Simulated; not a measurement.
Y on a Si site in SiO2

Level of theory: PBEsol, collinear spin where a state has unpaired electrons to hold, scalar-relativistic; plane waves to 420 eV (PAW set soft_2), k-mesh 2×2×2 shifted by half a step.

The relaxed host crystal (Kohn–Sham gap 5.82 eV over the whole zone):

```
Si O
1.0
    -2.49088    2.49088    3.66771
     2.49088   -2.49088    3.66771
     2.49088    2.49088   -3.66771
Si O
2 4
Direct
  0.00000 0.00000 0.00000
  0.75000 0.25000 0.50000
  0.37500 0.22143 0.34643
  0.97143 0.62500 0.84643
  0.77857 0.12500 0.15357
  0.87500 0.02857 0.65357
```

Supercell of 24 atoms, rows of the matrix [[-1,-1,-2],[1,-1,0],[-1,-1,0]] times the cell vectors; Y on a Si site at (0.000, 0.000, 0.000) in fractions of the cell above. Atoms are relaxed at the host's cell; charged cells sit in a uniform background. The cell loses 1 of its 8 Si, so this is a heavily doped crystal.

Task: How does the lattice relax around the defect, and where do the electrons go?

Result: Distances from the Y atom (Å), by shell of the perfect crystal:

```
shell  perfect crystal  charge 0  charge -1
  4 O             1.62      2.11       2.09
 4 Si             3.09      3.24       3.21
```

The largest move of an atom from its ideal place is 1.1 Å at charge 0, 1.0 Å at charge -1, so the cell rearranged and didn't merely relax.

```tsv
charge	moment of the cell (μB)	moment on Y (μB)	gap of the cell on the mesh (eV)	carriers
0	1.00	0.00	0.11	in a band of the host or near its edge
-1	0.00	0.00	5.95	none in the bands
```

On this mesh the host's own supercell has a gap of 6.78 eV.

Task: What do these numbers say about the valence and the carriers?

Result: At charge 0 a carrier lies in a band of the host or at its edge (levels aligned by the semicore states), so it isn't shown to be bound to the defect (semilocal functionals spread carriers too far and can miss a bound one), and no level is taken from that state.

No formation energy is given, since the neutral cell holds a carrier in a band.

Relaxed cell at charge -1:

```
SiO2 Y_Si charge -1
1.0
    -4.9818   -4.9818    0.0000
    -4.9818    4.9818    0.0000
     0.0000    0.0000   -7.3354
Y Si O
1 7 16
Direct
  0.5000 0.0000 0.5000
  0.5000 0.5000 0.0768
  0.0000 0.5000 0.5000
  0.0000 0.0000 0.9232
  0.2030 0.2096 0.2357
  0.2904 0.7030 0.7643
  0.7970 0.7904 0.2357
  0.7096 0.2970 0.7643
  0.2627 0.0154 0.3287
  0.3306 0.5972 0.9587
  0.9390 0.6724 0.3681
  0.8415 0.1057 0.7977
  0.0972 0.1694 0.0413
  0.1724 0.5610 0.6319
  0.6057 0.6585 0.2023
  0.5154 0.2373 0.6713
  0.3943 0.3415 0.2023
  0.4846 0.7627 0.6713
  0.9028 0.8306 0.0413
  0.8276 0.4390 0.6319
  0.0610 0.3276 0.3681
  0.1585 0.8943 0.7977
  0.7373 0.9846 0.3287
  0.6694 0.4028 0.9587
```

Caveats: semilocal functionals make gaps too small, which shifts levels too; small supercell, so energies and levels can be off by tenths of an eV; the atoms kept the symmetry of the start, so a distorted state could lie lower.

Yttrium is best read as Y(III) with an empty 4d shell in both charge states. It brings one valence electron fewer than silicon, so the neutral cell has a hole in the oxygen 2p states, consistent with a cell moment of 1.00 μB and none on Y. The added electron fills this hole rather than reducing the metal. The Y–O distance therefore barely changes, and its slight contraction probably reflects stronger attraction between Y(III) and the more negative oxygens.

The main distortion comes from size: Y(III) is far too large for a silicon site. The oxygens move outward much more than the neighbouring silicons, so the Y–O–Si links bend, and the soft hinges between rigid SiO4 tetrahedra allow large rotations. The smaller gap of the negative cell suggests that Y and the strain around it perturb the band edges. By analogy with aluminium in quartz, a hole trapped on one adjacent oxygen is plausible, but the band-like carrier found here neither establishes such a centre nor demonstrates p-type conduction.

Timing: 6 of the runs behind this took 1.1 to 31 s of wall time each (median 6.7 s), on 8 threads of Arm Neoverse V1. Of these: PBEsol single point (24 atoms), 1.1 s; PBEsol cell relaxation (6 atoms), 7.9 s; PBEsol relaxation (2 runs, 24 atoms), 5.5 to 24 s each; PBEsol phonon run, 31 s. Launch command: `dft run input.yaml --threads 8 --pin off --max-ram 16384MiB --backend cpu --events-out ev --progress --plain --runs-dir out`. The times give a sense of scale, and aren't a controlled comparison. The machines were shared, and the program was a development build.
